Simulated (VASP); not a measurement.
# MnB (Pnma) in VASP: reference runs

Aim: a first look at MnB with PBE, on the cell as given and on a disturbed one, and energy against volume gives the equilibrium volume and stiffness.

Program: VASP 6.6.1. These are calculated values, not measurements. Logs are shortened: lines on timing, memory, paths and dates and some standing lists are left out, and cuts for length are marked.

**1. The crystal as given**

Symmetry: Pnma, No. 62, orthorhombic system. Conventional cell: a = 5.563 Å, b = 2.977 Å, c = 4.147 Å, α = 90.00°, β = 90.00°, γ = 90.00°. Around Mn (site symmetry m) lie 7 B at 2.19 to 2.25 Å. Around B (site symmetry m) lie 2 B at 1.80 Å.

**2. Single point, PBE, collinear spin, ferromagnetic start**

The input, INCAR:

```
PREC     = Accurate       # precision mode
ENCUT    = 520            # plane-wave cutoff, eV
EDIFF    = 1E-7           # SCF threshold, eV
ISMEAR   = -1             # smearing method
SIGMA    = 0.05           # smearing width, eV
LREAL    = False          # projectors in reciprocal space
LASPH    = True           # aspherical terms in the spheres
NELM     = 100            # most SCF steps
ALGO     = Normal         # electronic algorithm
ISIF     = 2              # what is computed and relaxed
LWAVE    = False          # write WAVECAR
LCHARG   = False          # write CHGCAR
ISPIN    = 2              # spin polarisation
MAGMOM   = 4 4 4 4 0 0 0 0 # initial moments
LORBIT   = 11             # projections on sites
LMAXMIX  = 4              # l up to which the mixer works
GGA      = PE             # functional
NBANDS   = 46             # bands
```

The input, KPOINTS:

```
Automatic mesh
0
Gamma
  5 9 7
```

The input, POSCAR:

```
MnB
1.0
    5.5631820000      0.0000000000      0.0000000000
    0.0000000000      2.9768500000      0.0000000000
    0.0000000000      0.0000000000      4.1472430000
Mn B
4 4
Direct
    0.8241200000      0.7500000000      0.8791700000
    0.6758800000      0.2500000000      0.3791700000
    0.3241200000      0.7500000000      0.6208300000
    0.1758800000      0.2500000000      0.1208300000
    0.9659000000      0.7500000000      0.3872000000
    0.5341000000      0.2500000000      0.8872000000
    0.4659000000      0.7500000000      0.1128000000
    0.0341000000      0.2500000000      0.6128000000
```

Potentials or basis: VASP PAW PBE potentials, release 64 (Mn_pv, B).

Launch:

```
cat potpaw_PBE.64/Mn_pv/POTCAR potpaw_PBE.64/B/POTCAR > POTCAR
mpirun -np 1 vasp_std > vasp.out
```

OUTCAR:

```text
PREC = Accurate
   ENCUT = 520
   EDIFF = 1E-7
   ISMEAR = -1
   LREAL = False
   LASPH = True
   NELM = 100
   ISIF = 2
   ISPIN = 2
   LORBIT = 11
   GGA = PE

 ion  position               nearest neighbor table
   1  0.824  0.750  0.879-   5 2.19   8 2.19   8 2.19   6 2.20   6 2.20   7 2.22   5 2.25   4 2.66
                             4 2.66   2 2.68   2 2.68   2 2.68   2 2.68   3 2.98   3 2.98
   2  0.676  0.250  0.379-   6 2.19   7 2.19   7 2.19   5 2.20   5 2.20   8 2.22   6 2.25   3 2.66
                             3 2.66   1 2.68   1 2.68   1 2.68   1 2.68   4 2.98   4 2.98
   3  0.324  0.750  0.621-   7 2.19   6 2.19   6 2.19   8 2.20   8 2.20   5 2.22   7 2.25   2 2.66
                             2 2.66   4 2.68   4 2.68   4 2.68   4 2.68   1 2.98   1 2.98
   4  0.176  0.250  0.121-   8 2.19   5 2.19   5 2.19   7 2.20   7 2.20   6 2.22   8 2.25   1 2.66
                             1 2.66   3 2.68   3 2.68   3 2.68   3 2.68   2 2.98   2 2.98
   5  0.966  0.750  0.387-   8 1.80   8 1.80   1 2.19   4 2.19   4 2.19   2 2.20   2 2.20   3 2.22
                             1 2.25
   6  0.534  0.250  0.887-   7 1.80   7 1.80   2 2.19   3 2.19   3 2.19   1 2.20   1 2.20   4 2.22
                             2 2.25
   7  0.466  0.750  0.113-   6 1.80   6 1.80   3 2.19   2 2.19   2 2.19   4 2.20   4 2.20   1 2.22
                             3 2.25
   8  0.034  0.250  0.613-   5 1.80   5 1.80   4 2.19   1 2.19   1 2.19   3 2.20   3 2.20   2 2.22
                             4 2.25

  LATTYP: Found a simple orthorhombic cell.
 ALAT       =     2.9768500000
 B/A-ratio  =     1.3931649227
 C/A-ratio  =     1.8688150226

  Lattice vectors:

 A1 = (   0.0000000000,   2.9768500000,   0.0000000000)
 A2 = (   0.0000000000,   0.0000000000,   4.1472430000)
 A3 = (   5.5631820000,   0.0000000000,   0.0000000000)

Analysis of symmetry for initial positions (statically):
=====================================================================
 Subroutine PRICEL returns:
 Original cell was already a primitive cell.

 Routine SETGRP: Setting up the symmetry group for a
 simple orthorhombic supercell.

 Subroutine GETGRP returns: Found  8 space group operations
 (whereof  2 operations were pure point group operations)
 out of a pool of  8 trial point group operations.

The static configuration has the point symmetry S_2 .
 The point group associated with its full space group is D_2h.

Analysis of symmetry for dynamics (positions and initial velocities):
=====================================================================
 Subroutine PRICEL returns:
 Original cell was already a primitive cell.

 Routine SETGRP: Setting up the symmetry group for a
 simple orthorhombic supercell.

 Subroutine GETGRP returns: Found  8 space group operations
 (whereof  2 operations were pure point group operations)
 out of a pool of  8 trial point group operations.
[... 179 lines left out ...]

 E-fermi :   9.5863     XC(G=0): -13.4155

 val. band max:        9.5859962967   @ k =   0.0000   0.0000   0.1429
 cond. band min:       9.5892350013   @ k =   0.2000   0.2222   0.4286
 fundamental gap:      0.0032387046
 Fermi energy:         9.5862859380

 spin component 1

 k-point     1 :       0.0000    0.0000    0.0000
  band No.  band energies     occupation
      1     -39.5430      1.00000
      2     -39.5424      1.00000
      3     -39.4762      1.00000
      4     -39.4573      1.00000
      5     -39.4568      1.00000
      6     -39.3785      1.00000
[... 1117 lines left out ...]
     43      15.0196      0.00000
     44      15.3370      0.00000

 [... further k-points ...]

 spin component 2

 k-point     1 :       0.0000    0.0000    0.0000
  band No.  band energies     occupation
      1     -37.4295      1.00000
      2     -37.4191      1.00000
      3     -37.3099      1.00000
      4     -37.3022      1.00000
      5     -37.2818      1.00000
      6     -37.1562      1.00000
[... 1117 lines left out ...]
     43      15.7716      0.00000
     44      15.9773      0.00000

 [... further k-points ...]

 [bands above 44 left out]

------------------------ aborting loop because EDIFF is reached ----------------------------------------

  FORCE on cell =-STRESS in cart. coord.  units (eV):
  Direction    XX          YY          ZZ          XY          YZ          ZX
  --------------------------------------------------------------------------------------
  -------------------------------------------------------------------------------------
  Total       -3.8593936     -1.7554504     -2.9848132      0.0000000      0.0000000      0.0000000
  in kB      -90.0305597    -40.9505217    -69.6286597      0.0000000      0.0000000      0.0000000
  external PRESSURE =     -66.8699137 kB  Pullay stress =       0.0000000 kB

 VOLUME and BASIS-vectors are now :
 -----------------------------------------------------------------------------
  energy-cutoff  :      520.00
  volume of cell :       68.68
      direct lattice vectors                 reciprocal lattice vectors
     5.563182000  0.000000000  0.000000000     0.179753242  0.000000000  0.000000000
     0.000000000  2.976850000  0.000000000     0.000000000  0.335925559  0.000000000
     0.000000000  0.000000000  4.147243000     0.000000000  0.000000000  0.241124043

 POSITION                                       TOTAL-FORCE (eV/Angst)
 -----------------------------------------------------------------------------------
      4.58473      2.23264      3.64613         0.013709      0.000000     -0.074990
      3.76004      0.74421      1.57251        -0.013709     -0.000000     -0.074990
      1.80314      2.23264      2.57473         0.013709     -0.000000      0.074990
      0.97845      0.74421      0.50111        -0.013709      0.000000      0.074990
      5.37348      2.23264      1.60581         0.049764      0.000000     -0.089843
      2.97130      0.74421      3.67943        -0.049764     -0.000000     -0.089843
      2.59189      2.23264      0.46781         0.049764     -0.000000      0.089843
      0.18970      0.74421      2.54143        -0.049764     -0.000000      0.089843
 -----------------------------------------------------------------------------------
    total drift:                                0.000000     -0.000000      0.000000

  FREE ENERGIE OF THE ION-ELECTRON SYSTEM (eV)
  ---------------------------------------------------
  free  energy   TOTEN  =       -66.7777482990 eV

  energy  without entropy=      -66.7475759465  energy(sigma->0) =      -66.76266212

 total charge

# of ion       s       p       d       tot
------------------------------------------
    1        0.326   6.394   5.199  11.918
    2        0.326   6.394   5.199  11.918
    3        0.326   6.394   5.199  11.918
    4        0.326   6.394   5.199  11.918
    5        0.686   1.231   0.000   1.918
    6        0.686   1.231   0.000   1.918
    7        0.686   1.231   0.000   1.918
    8        0.686   1.231   0.000   1.918
--------------------------------------------------
tot          4.047  30.501  20.796  55.343

 magnetization (x)

# of ion       s       p       d       tot
------------------------------------------
    1        0.005   0.005   2.008   2.018
    2        0.005   0.005   2.008   2.018
    3        0.005   0.005   2.008   2.018
    4        0.005   0.005   2.008   2.018
    5       -0.021  -0.074   0.000  -0.094
    6       -0.021  -0.074   0.000  -0.094
    7       -0.021  -0.074   0.000  -0.094
    8       -0.021  -0.074   0.000  -0.094
--------------------------------------------------
tot         -0.062  -0.277   8.033   7.694
```

It took 5.1 min on 1 thread of Intel Xeon Platinum 8259CL at 2.50GHz (Skylake/Cascade Lake), shared host; peak memory 0.38 GiB.

Results:

```
Free energy                                           : -66.7777 eV
Pressure                                              : -6.7 GPa
Largest force                                         : 0.103 eV/Å
Band gap on the k mesh                                : none (metal or under the smearing width)
Net moment                                            : 7.69 μB per cell
Site moments                                          : Mn +2.02; B -0.09 μB
Valence electrons inside the program's atomic spheres : Mn 11.92; B 1.92
```

Forces on the atoms (eV/Å):
```
Mn   0.014  0.000 -0.075
Mn  -0.014  0.000 -0.075
Mn   0.014  0.000  0.075
Mn  -0.014  0.000  0.075
B    0.050  0.000 -0.090
B   -0.050  0.000 -0.090
B    0.050  0.000  0.090
B   -0.050  0.000  0.090
```

**3. Single point, PBE, collinear spin, ferromagnetic start (atoms moved at random, drawn with an rms of 0.05 Å)**

The input, INCAR:

```
SYSTEM = MnB
PREC     = Accurate       ! precision mode
ENCUT    = 520            ! plane-wave cutoff, eV
EDIFF    = 1E-7           ! SCF threshold, eV
ISMEAR   = -1             ! smearing method
SIGMA    = 0.05           ! smearing width, eV
LREAL    = .FALSE.        ! projectors in reciprocal space
LASPH    = .TRUE.         ! aspherical terms in the spheres
NELM     = 100            ! most SCF steps
ALGO     = Normal         ! electronic algorithm
ISIF     = 2              ! what is computed and relaxed
LWAVE    = .FALSE.        ! write WAVECAR
LCHARG   = .TRUE.         ! write CHGCAR
ISPIN    = 2              ! spin polarisation
MAGMOM   = 4 4 4 4 0 0 0 0 ! initial moments
LORBIT   = 11             ! projections on sites
LMAXMIX  = 4              ! l up to which the mixer works
GGA      = PE             ! functional
LELF     = .TRUE.         ! ELF
LVHAR    = .TRUE.       
NBANDS   = 46             ! bands
```

The input, KPOINTS:

```
Automatic mesh
0
G
  5 9 7
  0 0 0
```

The input, POSCAR:

```
MnB
1.0
    5.5631820000      0.0000000000      0.0000000000
    0.0000000000      2.9768500000      0.0000000000
    0.0000000000      0.0000000000      4.1472430000
Mn B
4 4
Direct
    0.8183930000      0.7519240000      0.8928530000
    0.6868270000      0.2463790000      0.3806650000
    0.3235820000      0.7511960000      0.6141880000
    0.1750380000      0.2430360000      0.1281420000
    0.9659390000      0.7507260000      0.4002130000
    0.5382400000      0.2482050000      0.8793300000
    0.4646810000      0.7500550000      0.1226550000
    0.0337900000      0.2560750000      0.6105570000
```

Potentials or basis: VASP PAW PBE potentials, release 64 (Mn_pv, B).

Launch:

```
cat potpaw_PBE.64/Mn_pv/POTCAR potpaw_PBE.64/B/POTCAR > POTCAR
mpirun -np 1 vasp_std > vasp.out
```

OUTCAR:

```text
SYSTEM = MnB
   PREC = Accurate
   ENCUT = 520
   EDIFF = 1E-7
   ISMEAR = -1
   LREAL = .FALSE.
   LASPH = .TRUE.
   NELM = 100
   ISIF = 2
   ISPIN = 2
   LORBIT = 11
   GGA = PE

 ion  position               nearest neighbor table
   1  0.818  0.752  0.893-   6 2.15   6 2.16   7 2.19   5 2.20   8 2.23   8 2.25   5 2.26   2 2.61
                             2 2.63   4 2.65   4 2.68   2 2.69   2 2.70   3 2.99   3 3.04
   2  0.687  0.246  0.381-   5 2.14   8 2.15   5 2.16   7 2.20   7 2.22   6 2.23   6 2.24   1 2.61
                             1 2.63   3 2.68   1 2.69   3 2.70   1 2.70   4 2.91   4 3.03
   3  0.324  0.751  0.614-   5 2.18   7 2.18   8 2.18   6 2.20   8 2.20   6 2.21   7 2.25   4 2.62
                             4 2.65   2 2.68   2 2.70   4 2.71   4 2.74   1 2.99   1 3.04
   4  0.175  0.243  0.128-   8 2.15   7 2.18   5 2.18   7 2.21   5 2.22   6 2.27   8 2.29   3 2.62
                             1 2.65   3 2.65   1 2.68   3 2.71   3 2.74   2 2.91   2 3.03
   5  0.966  0.751  0.400-   8 1.75   8 1.78   2 2.14   2 2.16   3 2.18   4 2.18   1 2.20   4 2.22
                             1 2.26
   6  0.538  0.248  0.879-   7 1.84   7 1.85   1 2.15   1 2.16   3 2.20   3 2.21   2 2.23   2 2.24
                             4 2.27
   7  0.465  0.750  0.123-   6 1.84   6 1.85   4 2.18   3 2.18   1 2.19   2 2.20   4 2.21   2 2.22
                             3 2.25
   8  0.034  0.256  0.611-   5 1.75   5 1.78   4 2.15   2 2.15   3 2.18   3 2.20   1 2.23   1 2.25
                             4 2.29

[... 2503 lines left out ...]
     0.000000000  2.976850000  0.000000000     0.000000000  0.335925559  0.000000000
     0.000000000  0.000000000  4.147243000     0.000000000  0.000000000  0.241124043

 POSITION                                       TOTAL-FORCE (eV/Angst)
 -----------------------------------------------------------------------------------
      4.55287      2.23836      3.70288         0.477690     -0.107590     -0.669896
      3.82094      0.73343      1.57871        -0.766604      0.163002      0.000255
      1.80015      2.23620      2.54719         0.191575     -0.079600      0.765524
      0.97377      0.72348      0.53144         0.239481      0.288333     -0.410783
      5.37369      2.23480      1.65978         0.034627      0.040571     -0.408228
      2.99433      0.73887      3.64680        -0.407165      0.089968      0.433436
      2.58510      2.23280      0.50868         0.123305     -0.112478     -0.434431
      0.18798      0.76230      2.53213         0.107090     -0.282206      0.724125
 -----------------------------------------------------------------------------------
    total drift:                                0.000998     -0.000033      0.002697

  FREE ENERGIE OF THE ION-ELECTRON SYSTEM (eV)
  ---------------------------------------------------
  free  energy   TOTEN  =       -66.6640255056 eV

  energy  without entropy=      -66.6306382937  energy(sigma->0) =      -66.64733190

 total charge

# of ion       s       p       d       tot
------------------------------------------
    1        0.328   6.397   5.203  11.928
    2        0.330   6.403   5.214  11.947
    3        0.326   6.393   5.197  11.916
    4        0.324   6.388   5.194  11.906
    5        0.692   1.262   0.000   1.954
    6        0.684   1.203   0.000   1.888
    7        0.684   1.206   0.000   1.890
    8        0.688   1.249   0.000   1.937
--------------------------------------------------
tot          4.056  30.501  20.808  55.366

 magnetization (x)

# of ion       s       p       d       tot
------------------------------------------
    1        0.005   0.005   1.953   1.963
    2        0.005   0.004   1.915   1.923
    3        0.005   0.005   2.029   2.040
    4        0.005   0.004   2.034   2.044
    5       -0.019  -0.073   0.000  -0.093
    6       -0.021  -0.073   0.000  -0.094
    7       -0.021  -0.078   0.000  -0.099
    8       -0.020  -0.072   0.000  -0.091
--------------------------------------------------
tot         -0.061  -0.277   7.931   7.593
```

Wall time 17 min (1 thread of Intel Xeon Platinum 8259CL at 2.50GHz (Skylake/Cascade Lake), shared host); peak memory 0.69 GiB.

Results:

* Free energy: -66.6640 eV
* Pressure: -6.3 GPa
* Largest force: 0.830 eV/Å
* Band gap on the k mesh: none (metal or under the smearing width)
* Net moment: 7.59 μB per cell
* Site moments: Mn +1.96, +1.92, +2.04; B -0.09, -0.10 μB
* Valence electrons inside the program's atomic spheres: Mn 11.93, 11.95, 11.92, 11.91; B 1.95, 1.89, 1.94

Forces on the atoms (eV/Å):
```
Mn   0.478 -0.108 -0.670
Mn  -0.767  0.163  0.000
Mn   0.192 -0.080  0.766
Mn   0.239  0.288 -0.411
B    0.035  0.041 -0.408
B   -0.407  0.090  0.433
B    0.123 -0.112 -0.434
B    0.107 -0.282  0.724
```

**4. Equation of state, PBE, collinear spin, ferromagnetic start, 8.07 Å³/atom (volume scaled by 0.94)**

The input, INCAR:

```
ALGO = Normal
EDIFF = 1E-7
ENCUT = 520
GGA = PE
ISIF = 2
ISMEAR = -1
ISPIN = 2
LASPH = True
LCHARG = False
LMAXMIX = 4
LORBIT = 11
LREAL = False
LWAVE = False
MAGMOM = 4 4 4 4 0 0 0 0
NBANDS = 46
NELM = 150
PREC = Accurate
SIGMA = 0.05
```

The input, KPOINTS:

```
k-points
0
Gamma
  5 9 7
```

The input, POSCAR:

```
MnB
1.0
    5.4496158075      0.0000000000      0.0000000000
    0.0000000000      2.9160809077      0.0000000000
    0.0000000000      0.0000000000      4.0625816323
Mn B
4 4
Direct
    0.8241200000      0.7500000000      0.8791700000
    0.6758800000      0.2500000000      0.3791700000
    0.3241200000      0.7500000000      0.6208300000
    0.1758800000      0.2500000000      0.1208300000
    0.9659000000      0.7500000000      0.3872000000
    0.5341000000      0.2500000000      0.8872000000
    0.4659000000      0.7500000000      0.1128000000
    0.0341000000      0.2500000000      0.6128000000
```

Launch:

```
cat potpaw_PBE.64/Mn_pv/POTCAR potpaw_PBE.64/B/POTCAR > POTCAR
mpirun -np 1 vasp_std > vasp.out
```

It took 4.9 min on 1 thread of Intel Xeon Platinum 8259CL at 2.50GHz (Skylake/Cascade Lake), shared host; peak memory 0.36 GiB.

It converged, with:

- Free energy: -66.7471 eV
- Pressure: 9.6 GPa
- Largest force: 0.246 eV/Å
- Band gap on the k mesh: none (metal or under the smearing width)
- Net moment: 7.13 μB per cell
- Site moments: Mn +1.86; B -0.08 μB
- Valence electrons inside the program's atomic spheres: Mn 12.04; B 2.00

**5. Equation of state, PBE, collinear spin, ferromagnetic start, 8.24 Å³/atom (volume scaled by 0.96)**

The input, INCAR:

```
SYSTEM = MnB
  PREC = Accurate
  ENCUT = 520
  EDIFF = 1E-7
  ISMEAR = -1
  SIGMA = 0.05
  LREAL = .FALSE.
  LASPH = .TRUE.
  NELM = 150
  ALGO = Normal
  ISIF = 2
  LWAVE = .FALSE.
  LCHARG = .FALSE.
  ISPIN = 2
  MAGMOM = 4 4 4 4 0 0 0 0
  LORBIT = 11
  LMAXMIX = 4
  GGA = PE
  NBANDS = 46
```

The input, KPOINTS:

```
Automatic mesh
0
G
  5 9 7
  0 0 0
```

Changes to POSCAR since step 4:

```diff
@@ -2,5 +2,5 @@
 1.0
-    5.4496158075      0.0000000000      0.0000000000
-    0.0000000000      2.9160809077      0.0000000000
-    0.0000000000      0.0000000000      4.0625816323
+    5.4879946480      0.0000000000      0.0000000000
+    0.0000000000      2.9366173654      0.0000000000
+    0.0000000000      0.0000000000      4.0911923047
 Mn B
```

Launch:

```
cat potpaw_PBE.64/Mn_pv/POTCAR potpaw_PBE.64/B/POTCAR > POTCAR
mpirun -np 1 vasp_std > vasp.out
```

It took 4.8 min on 1 thread of Intel Xeon Platinum 8259CL at 2.50GHz (Skylake/Cascade Lake), shared host; peak memory 0.36 GiB.

Results (log left out):

- Free energy: -66.8046 eV
- Pressure: 3.6 GPa
- Largest force: 0.189 eV/Å
- Band gap on the k mesh: none (metal or under the smearing width)
- Net moment: 7.34 μB per cell
- Site moments: Mn +1.92; B -0.09 μB
- Valence electrons inside the program's atomic spheres: Mn 12.00; B 1.97

**6. Equation of state, PBE, collinear spin, ferromagnetic start, 8.41 Å³/atom (volume scaled by 0.98)**

The input, INCAR:

```
ALGO = Normal ; EDIFF = 1E-7
ENCUT = 520 ; GGA = PE
ISIF = 2 ; ISMEAR = -1
ISPIN = 2 ; LASPH = True
LCHARG = False ; LMAXMIX = 4
LORBIT = 11 ; LREAL = False
LWAVE = False ; MAGMOM = 4 4 4 4 0 0 0 0
NBANDS = 46 ; NELM = 100
PREC = Accurate ; SIGMA = 0.05
```

The input, KPOINTS:

```
k-points
0
Gamma
  5 9 7
```

Changes to POSCAR since step 5:

```diff
@@ -2,5 +2,5 @@
 1.0
-    5.4879946480      0.0000000000      0.0000000000
-    0.0000000000      2.9366173654      0.0000000000
-    0.0000000000      0.0000000000      4.0911923047
+    5.5258440830      0.0000000000      0.0000000000
+    0.0000000000      2.9568705389      0.0000000000
+    0.0000000000      0.0000000000      4.1194083157
 Mn B
```

Potentials or basis: VASP PAW PBE potentials, release 64 (Mn_pv, B).

Launch:

```
cat potpaw_PBE.64/Mn_pv/POTCAR potpaw_PBE.64/B/POTCAR > POTCAR
mpirun -np 1 vasp_std > vasp.out
```

Wall time 5.1 min (1 thread of Intel Xeon Platinum 8259CL at 2.50GHz (Skylake/Cascade Lake), shared host); peak memory 0.37 GiB.

The run converged. Its results:

```yaml
Free_energy: -66.8133 eV
Pressure: -1.8 GPa
Largest_force: 0.141 eV/Å
Band_gap_on_the_k_mesh: none (metal or under the smearing width)
Net_moment: 7.53 μB per cell
Site_moments: Mn +1.97; B -0.09 μB
Valence_electrons_inside_the_program's_atomic_spheres: Mn 11.96; B 1.94
```

(Continued in part 2 of 2.)
